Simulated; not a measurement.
BaO2: O jump into a vacancy

Computed with DFT PBEsol, scalar-relativistic, plane waves, PAW. The runs took a 420 eV cutoff, a Γ-centred 4×4×4 mesh and Gaussian smearing (0.05 eV). No spin polarisation.

The perfect supercell:

```
Ba O
1.0
     0.00000   -7.54707    0.00000
     7.54707    0.00000    0.00000
    -3.77354    3.77354    6.75430
Ba O
8 16
Direct
  0.50000 0.00000 0.00000
  0.50000 0.50000 0.00000
  0.50000 0.00000 0.50000
  0.00000 0.00000 0.00000
  0.50000 0.50000 0.50000
  0.00000 0.50000 0.00000
  0.00000 0.00000 0.50000
  0.00000 0.50000 0.50000
  0.19562 0.19562 0.89124
  0.19562 0.69562 0.89124
  0.19562 0.19562 0.39124
  0.69562 0.19562 0.89124
  0.19562 0.69562 0.39124
  0.69562 0.69562 0.89124
  0.69562 0.19562 0.39124
  0.69562 0.69562 0.39124
  0.30438 0.30438 0.10876
  0.30438 0.80438 0.10876
  0.30438 0.30438 0.60876
  0.80438 0.30438 0.10876
  0.30438 0.80438 0.60876
  0.80438 0.80438 0.10876
  0.80438 0.30438 0.60876
  0.80438 0.80438 0.60876
```

Atom 9 (O) is removed, leaving a vacancy without charge, and atom 19 jumps 3.28 Å into it. The vacancy and the half-way point are each relaxed at fixed cell, keeping their symmetry. The supercell is small.

Task: How high does the half-way point lie?

Result: 1.78 eV above the relaxed vacancy, with the jumping atom 0.00 Å off the straight line, where the cell's symmetry pins it, so a bent path, which could be lower, wasn't tried. This is the barrier if that point is a first-order saddle, which wasn't checked.

Cost: 2 runs of about 19 core-minutes in all, on Intel Xeon 6975P-C (Granite Rapids) (shared hosts).